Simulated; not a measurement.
# LaSe: the relaxed cell by functional

The starting cell is an entry of the Crystallography Open Database (1963):

```
La Se
1.0
     0.00000    3.03000    3.03000
     3.03000    0.00000    3.03000
     3.03000    3.03000    0.00000
La Se
1 1
Direct
  0.00000 0.00000 0.00000
  0.50000 0.50000 0.50000
```

Atoms and cell were relaxed at zero pressure with plane-wave PAW DFT (one set of PAW datasets, made under PBE, for all functionals; 420 eV; 9×9×9 Γ-centred mesh, fermi-dirac occupations of width 0.100 eV; no spin polarisation, no spin-orbit coupling, no dispersion correction), keeping the symmetry (Fm-3m, No. 225).

Which functional gives the smallest cell, and how wide is the spread?

The relaxed conventional cells:

```tsv
functional	a (Å)	volume (Å³/atom)	formation energy (eV/atom)
LDA	5.977	26.68	-2.056
PBEsol	6.020	27.27	-2.031
PBE	6.107	28.47	-1.995
the entry	6.060	27.82	–
```

LDA gives the smallest volume and PBE the largest, 6.7 % more, the usual order, since LDA overbinds and PBE's gradient terms loosen the lattice. Against the entry's volume: LDA -4.1 %, PBEsol -2.0 %, PBE +2.4 %. No verdict is drawn from this: the entry is old or was flagged in a check, so the entry may be off as well as the functionals. The formation energies span 0.06 eV an atom, lowest under LDA.

Caveats: each relaxation keeps the start's symmetry, so a distorted cell may lie lower; computed cells are at 0 K with fixed nuclei, while the entry holds thermal expansion, often some tenths of a per cent in volume and more in soft crystals; formation energies are at zero smearing against the elements' usual phases under the same functional, gases as free molecules, uncorrected.

Timing: 4 timed runs behind this (inputs of 2 atoms) took 7.4 to 8.7 s of wall time each, on 2 threads of Intel Xeon Platinum 8488C (Sapphire Rapids). Launch command: `dft run input.yaml --threads 2 --pin off --max-ram 5632MiB --backend cpu --events-out ev --progress --plain --runs-dir out`. The hosts were shared with other jobs. The program was a development build.
